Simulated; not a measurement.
# SnSeS: phonons with PBE

SnSeS:

```xyz
3
Lattice="3.7602 0.0000 0.0000 -1.8801 3.2564 0.0000 0.0000 0.0000 6.3640" Properties=species:S:1:pos:R:3 pbc="T T T"
Sn    0.0000    2.1710    0.0487
Se    0.0000    0.0000    4.8221
S     1.8801    1.0855    1.4933
```

The cell comes from a database or a generator and needn't be the stable form of this composition.

```
Program             : unnamed code
Task                : phonons
Functional          : PBE
Potentials or basis : all-electron LAPW, scalar-relativistic
Cutoff              : 256 eV (chosen from the basis error)
Basis error allowed : 0.002 eV/atom
k mesh              : 8 × 8 × 4
Occupations         : fermi-dirac, width 0.05 eV
Spin                : no spin polarisation
```

```json
{
 "Largest force": "0.258 eV/Å",
 "Band gap on the k mesh": "1.00 eV, indirect (least direct gap 1.41 eV)",
 "Highest phonon frequency at Γ, LO-TO splitting left out": "311 cm⁻¹"
}
```

Forces on the atoms (eV/Å):
```
Sn   0.000  0.000  0.027
Se   0.000  0.000 -0.258
S    0.000  0.000  0.232
```

Levels at points of the mesh, in eV from the valence-band top:
```tsv
k point	band 26	band 27	band 28	band 29	band 30	band 31	band 32	band 33	band 34	band 35
(0.00, 0.00, 0.00)	-0.93	-0.93	-0.32	-0.04	-0.04	1.36	3.31	4.91	4.91	8.06
(0.00, 0.00, -0.50)	-1.76	-0.95	-0.95	0.00	0.00	2.36	3.34	4.76	4.76	8.45
(0.00, -0.50, 0.00)	-4.37	-2.60	-2.52	-0.94	-0.32	1.22	4.11	5.78	5.83	6.93
(0.00, -0.50, -0.50)	-4.63	-2.44	-2.01	-0.73	-0.52	1.00	4.42	5.20	6.00	6.36
```

Phonon frequencies in cm⁻¹ (negative: imaginary):
```csv
q point,frequencies
"(0.000, 0.000, 0.000)",0 0 0 140 140 188 188 220 311
```

Run time: 3.8 min on 2 threads of Intel(R) Xeon(R) Platinum 8259CL CPU @ 2.50GHz (Skylake/Cascade Lake), with other jobs on the host, peak memory 0.65 GiB.

Caveat: spin-orbit coupling is left out, which moves the levels of the heavy elements. A k mesh can miss the band edges.
